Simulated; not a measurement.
# Bands of YRh

```
Y Rh
1.0
     3.40700    0.00000    0.00000
     0.00000    3.40700    0.00000
     0.00000    0.00000    3.40700
Y Rh
1 1
Direct
  0.50000 0.50000 0.50000
  0.00000 0.00000 0.00000
```

Atom numbers follow the list: Y1, Rh2.

The cell is COD entry 2310893, as deposited and not checked against the literature; nothing was relaxed.

These are results of DFT, r2SCAN, all-electron LAPW, scalar-relativistic, not measurements.

Numerical set-up: a Γ-centred 11×11×11 k mesh, Fermi–Dirac smearing of 0.05 eV, basis error target 1 meV/atom, no spin polarisation.

Points in fractions of the reciprocal vectors of this cell: Γ (0, 0, 0), X (0, 0.5, 0), M (0.5, 0.5, 0), R (0.5, 0.5, 0.5). The path runs Γ–X–M–Γ–R–X–R–M. Energies are in eV from the Fermi level; (×n) counts levels within 4 meV of each other, which need not be degenerate by symmetry.

(1) Metal or insulator at this level of theory?

(2) Tabulate bands 20 to 25, counted from the lowest band of the run, along the path.

Results:

(1) No gap opens: metallic or semimetallic.

(2) 
```
k (1/Å)  point  band 20  band 21  band 22  band 23  band 24  band 25
   0.00      Γ    -1.84    -1.84    -1.84     2.45     2.45     6.18
   0.18           -1.86    -1.86    -1.81     2.29     2.50     5.40
   0.37           -1.91    -1.91    -1.73     1.86     2.49     4.25
   0.55           -1.97    -1.97    -1.63     1.29     1.99     3.32
   0.74           -2.00    -2.00    -1.54     0.78     1.01     2.71
   0.92      X    -2.02    -2.02    -1.51     0.44     0.57     2.51
   1.11           -2.10    -1.69    -1.61     0.32     0.86     2.66
   1.29           -2.31    -2.08    -0.82     0.14     1.57     2.85
   1.48           -2.47    -1.80     0.04     0.21     2.43     2.73
   1.66           -2.73    -1.03     0.10     1.23     2.20     3.02
   1.84      M    -2.83    -0.69     0.29     1.77     1.77     3.11
   2.11           -2.60    -1.23    -0.41     1.51     2.09     2.98
   2.37           -2.25    -2.06    -1.69     1.57     2.41     2.44
   2.63           -2.19    -2.01    -1.69     2.01     2.47     2.80
   2.89           -1.94    -1.89    -1.74     2.27     2.45     4.71
   3.15      Γ    -1.84    -1.84    -1.84     2.45     2.45     6.18
   3.47           -1.96    -1.96    -1.70     2.35     2.35     4.09
   3.79           -2.30    -2.30    -2.04     2.38     2.38     3.18
   4.11           -2.49    -2.30    -2.30     1.67     1.67     4.17
   4.43           -1.67    -1.67    -1.40     0.31     0.31     5.85
   4.75      R    -1.09    -1.09    -1.09    -0.64    -0.64     5.26
   5.01           -1.78    -1.58    -0.71    -0.34     0.21     5.89
   5.27           -2.42    -2.06    -0.29    -0.10     1.23     4.09
   5.53           -2.47    -2.17    -0.58     0.09     2.01     2.42
   5.79           -2.20    -1.82    -1.38     0.27     1.12     2.41
   6.05      X    -2.02    -2.02    -1.51     0.44     0.57     2.51
   7.35      R    -1.09    -1.09    -1.09    -0.64    -0.64     5.26
   7.54           -1.85    -0.85    -0.85    -0.65    -0.15     5.75
   7.72           -2.79    -0.66    -0.25    -0.25     0.17     4.89
   7.91           -2.83    -0.67     0.28     0.56     0.56     3.89
   8.09           -2.83    -0.69     0.29     1.37     1.37     3.30
   8.28      M    -2.83    -0.69     0.29     1.77     1.77     3.11
```

Run time: the run behind this (2 atoms in its input) took 31 s of wall time on one thread of Arm Neoverse V1, with a peak memory of 0.44 GiB. The command was `dft run input.yaml --threads 1 --pin off --max-ram 2048MiB --backend cpu --events-out ev --progress --plain --runs-dir out`. The host was shared with other jobs. The program was a development build.
